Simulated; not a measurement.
**MoTe2 (2H-MoS2 type) from LDA to hybrids**

Measured values to be reproduced:
- lattice constant a: 3.52085 Å (a; XRD; literature value quoted for comparison; quoted in “MBE growth of 2H-MoTe2 and 1T'-MoTe2 on 3D substrates”, 2017, arxiv:1705.00651)
- lattice constant c: 13.9664 Å (c; XRD; literature value quoted for comparison; quoted in “MBE growth of 2H-MoTe2 and 1T'-MoTe2 on 3D substrates”, 2017, arxiv:1705.00651)
- band gap: 0.88 ± 0.05 eV (indirect gap, earlier infrared measurement; 300 K; infrared measurement at ambient conditions; literature value from an earlier infrared study, quoted for comparison; sample details not given here; quoted in “Broadband infrared study of pressure-tunable Fano resonance and metallization transition in 2H-MoTe2”, 2022, pmc:9569381)
- band gap: 0.96 ± 0.02 eV (smallest (indirect) quasiparticle gap from STS band onsets; 77 K; scanning tunneling spectroscopy; Surface tunneling gap from averaged dI/dV curve, with band onsets linearly extrapolated to minimum conductance; error is sample-to-sample spread; “Surface transport and band gap structure of exfoliated 2H-MoTe2 crystals”, 2014, arxiv:1407.1219)

The calculated numbers come from a PAW code. Calculated for a static, non-magnetic cell.

The cell is MoTe2 built on the 2H-MoS2 prototype; cell and atoms were relaxed with r2SCAN+rVV10. It is hexagonal, P6_3/mmc (No. 194); a = 3.542 Å, c = 14.177 Å in the conventional setting, 25.67 Å³ an atom. Mo is surrounded by 6 Te at 2.72 Å; Te is surrounded by 3 Mo at 2.72 Å.

```
CELL_PARAMETERS angstrom
3.54213 0.00000 0.00000
-1.77107 3.06758 0.00000
0.00000 0.00000 14.17667
ATOMIC_POSITIONS crystal
Mo 0.33333 0.66667 0.25000
Mo 0.66667 0.33333 0.75000
Te 0.66667 0.33333 0.37658
Te 0.66667 0.33333 0.12342
Te 0.33333 0.66667 0.87658
Te 0.33333 0.66667 0.62342
```

Relaxed lattice by functional, symmetry kept:

| functional | k mesh | a (Å) | c (Å) | volume (Å³/atom) |
| --- | --- | --- | --- | --- |
| r2SCAN+rVV10 | 12×12×2 | 3.542 | 14.177 | 25.67 |
| PBE-D4 | 12×12×2 | 3.502 | 13.729 | 24.31 |

Band edges at fixed r2SCAN+rVV10 geometry:

| level | k mesh | gap (eV) | kind | edges | least direct gap (eV) | rough cost |
| --- | --- | --- | --- | --- | --- | --- |
| LDA | 12×12×2 | 0.74 | indirect | Γ → K–Γ (0.41) | 1.00 | 30 core-seconds |
| PBE | 12×12×2 | 0.77 | indirect | Γ → K–Γ (0.40) | 1.00 | 50 core-seconds |
| PBE+SOC | 12×12×2 | 0.76 | indirect | Γ → K–Γ (0.41) | 0.93 | 4 core-minutes |
| r2SCAN | 12×12×2 | 0.88 | indirect | Γ → K–Γ (0.41) | 1.08 | 60 core-seconds |
| HSE06 | 6×6×2 | 1.19 | indirect | Γ → K–Γ (0.41) | 1.41 | 15 core-minutes |
| DDH-PBE0 | 6×6×2 | 1.02 | indirect | Γ → K–Γ (0.41) | 1.25 | 19 core-minutes |
| PBE0 | 6×6×2 | 1.83 | indirect | Γ → K–Γ (0.41) | 2.05 | 14 core-minutes |
| Hartree-Fock | 6×6×2 | 5.07 | direct | K | 5.07 | 16 core-minutes |

PBE, PBE+SOC: smearing of 0.02 eV; the others have fixed occupations.
Wave cutoffs: 420 eV, 500 eV (r2SCAN).
Points off the special ones are mesh points or PBE's searched band edges, reused at the other levels.
Costs come from shared machines and give only the order; PBE's includes the band path. The runs had 4 threads of Intel(R) Xeon(R) Platinum 8259CL CPU @ 2.50GHz (Skylake/Cascade Lake), on a shared host.

HSE06 gives an indirect gap of 1.19 eV, from Γ to K–Γ (0.41 of the way from K); the least direct gap is 1.41 eV at K. Spin-orbit coupling changes the PBE gap by -0.02 eV, to 0.76 eV.

r2SCAN covers 27 % of the step from PBE to HSE06, while HSE06 needs about 16 times r2SCAN's cost (on a coarser mesh). Spin-orbit coupling moves the least or the direct gap by up to 0.07 eV, so it is at the margin where a tenth of an eV counts. The levels disagree on the kind of gap: direct with Hartree-Fock; indirect with LDA, PBE, PBE+SOC, r2SCAN, HSE06, DDH-PBE0, PBE0.

PBE (ground state on 9×9×2): ε∞: 19.73 along x and y, 9.67 along z. Born charges, averaged over directions: Mo -2.67, Te +1.33 e.

Comparison with experiment:
- Lattice constant a, measured 3.5208 Å: r2SCAN+rVV10 3.542 (+0.6 %), PBE-D4 3.502 (-0.5 %).
- Lattice constant c, measured 13.9664 Å: r2SCAN+rVV10 14.177 (+1.5 %), PBE-D4 13.729 (-1.7 %).
- Gap, measured 0.88 eV (indirect), the middle of 3 reports from 0.88 to 0.96 eV: LDA 0.74 (-0.14), PBE 0.77 (-0.11), PBE+SOC 0.76 (-0.12), r2SCAN 0.88 (0.00), HSE06 1.19 (+0.31), DDH-PBE0 1.02 (+0.14), PBE0 1.83 (+0.95), Hartree-Fock 5.07 (+4.19) eV.
The calculated lattice is static; the measured one holds thermal expansion and zero-point motion. Measured gaps include zero-point and thermal shifts, optical ones also the exciton binding, and spin-orbit coupling, which only the levels marked +SOC hold. Reports marked as nanostructured, strained, doped, implanted or mixed samples, and transport gaps, were set aside.

The meshes of the hybrids are coarse, so their gaps aren't converged to the digits shown.
